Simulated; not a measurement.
## Smearing, entropy and the zero-width energy in TiSi

Method: DFT PBEsol, scalar-relativistic, plane waves, PAW.

```
Ti Si
1.0
     3.79895    0.00000    0.00000
     0.00000    1.80670    2.13948
     0.00000   -1.80670    2.13948
Ti Si
1 1
Direct
  0.00000 0.04484 0.04484
  0.50000 0.55666 0.55666
```

The plane-wave cutoff is 420 eV. The Γ-centred k-mesh is 12×16×16 and the spin treatment is unpolarised.

The same metal under several smearings of width σ, on one mesh. F is the free energy, TS the smearing's entropy term for the cell of 2 atoms, and E = F + TS. Gaussian occupations are ½ erfc[(ε − μ)/σ], and N counts both spins.

| rule | σ (eV) | F − F(narrowest) (meV/atom) | TS (meV/cell) |
| --- | --- | --- | --- |
| Fermi–Dirac | 0.02 | -0.500 | 1.935 |
| Fermi–Dirac | 0.1 | -10.490 | 41.175 |
| Fermi–Dirac | 0.2 | -42.641 | 177.262 |
| Fermi–Dirac | 0.3 | -99.806 | 421.058 |
| Gaussian | 0.01 | 0.000 | 0.101 |
| Gaussian | 0.05 | -0.482 | 1.873 |
| Gaussian | 0.1 | -1.780 | 6.563 |
| Gaussian | 0.5 | -39.874 | 164.939 |

Task: For a density of states N (both spins) that is flat over the smeared range, TS = Nσ²/2 (Gaussian) and (π²/3)Nσ² (Fermi–Dirac). What N does each run give?

Result:
```
       rule  σ (eV) N (states/eV a cell)
Fermi–Dirac    0.02                  1.47
Fermi–Dirac     0.1                  1.25
Fermi–Dirac     0.2                  1.35
Fermi–Dirac     0.3                  1.42
   Gaussian    0.01                  2.02
   Gaussian    0.05                  1.50
   Gaussian     0.1                  1.31
   Gaussian     0.5                  1.32
```

Equal entropy needs σ_Gauss = π√(2/3) σ_FD = 2.57 σ_FD, so a Fermi–Dirac width acts like a Gaussian one 2.57 times as large. At moderate widths N lies between 1.25 and 1.50. The drift shows structure in the density of states within the smeared window (a rise with width points to a dip at the Fermi level, a fall to a peak or a steep flank), or a mesh too coarse for the narrower widths. At the narrowest widths only the few mesh levels within σ of μ count, so N can scatter there.

Task: To second order F = E0 − TS/2 and E = E0 + TS/2. How well does E0 = (E + F)/2 undo the smearing?

Result:
```csv
rule,σ (eV),F − E0(narrowest) (meV/atom),(E + F)/2 − E0(narrowest) (meV/atom)
Fermi–Dirac,0.02,-0.53,-0.04
Fermi–Dirac,0.1,-10.52,-0.22
Fermi–Dirac,0.2,-42.67,1.65
Fermi–Dirac,0.3,-99.83,5.43
Gaussian,0.01,-0.03,0.00
Gaussian,0.05,-0.51,-0.04
Gaussian,0.1,-1.81,-0.16
Gaussian,0.5,-39.90,1.34
```

At Fermi–Dirac 0.1 eV the free energy is off by -10.52 meV/atom and the mean by -0.22. What remains is of order σ⁴ plus the mesh error of the narrowest run, which is no exact reference. Forces and stress are derivatives of F, not of E0, so they keep the σ² error.

5 further runs of this set aren't shown.

Once the widths are put on a common entropy scale, the two rules trace nearly the same curve: N is 1.47 and 1.50 for Fermi–Dirac 0.02 and Gaussian 0.05 eV, and 1.35 and 1.32 for Fermi–Dirac 0.2 and Gaussian 0.5 eV. N thus depends on the energy window sampled, hardly on the shape of the smearing function. It first falls with width, through band structure or sampling, and then rises from 1.25 to 1.42 between Fermi–Dirac 0.1 and 0.3 eV.

That rise and the positive error of the mean energy at large widths have one origin: a density of states that grows away from the Fermi level adds more entropy than the quadratic term allows, so the mean overcorrects. A shallow minimum of this kind probably reflects Ti 3d–Si 3p hybridisation, which separates bonding from antibonding states while leaving the metal a finite d-rich density between them. The two-atom cell cannot hold the FeB-type structure of known TiSi, with its silicon zigzag chains, so these values of N shouldn't be carried over to that phase.

Timing: 8 timed runs behind this (PBEsol single point; inputs of 2 atoms) took 19 to 35 s of wall time each (median 24 s), on one thread of Intel Xeon at 2.7 GHz. Launch command: `dft run input.yaml --threads 1 --pin off --max-ram 2560MiB --backend cpu --events-out ev --progress --plain --runs-dir out`. The hosts were shared, and the program was a development build.
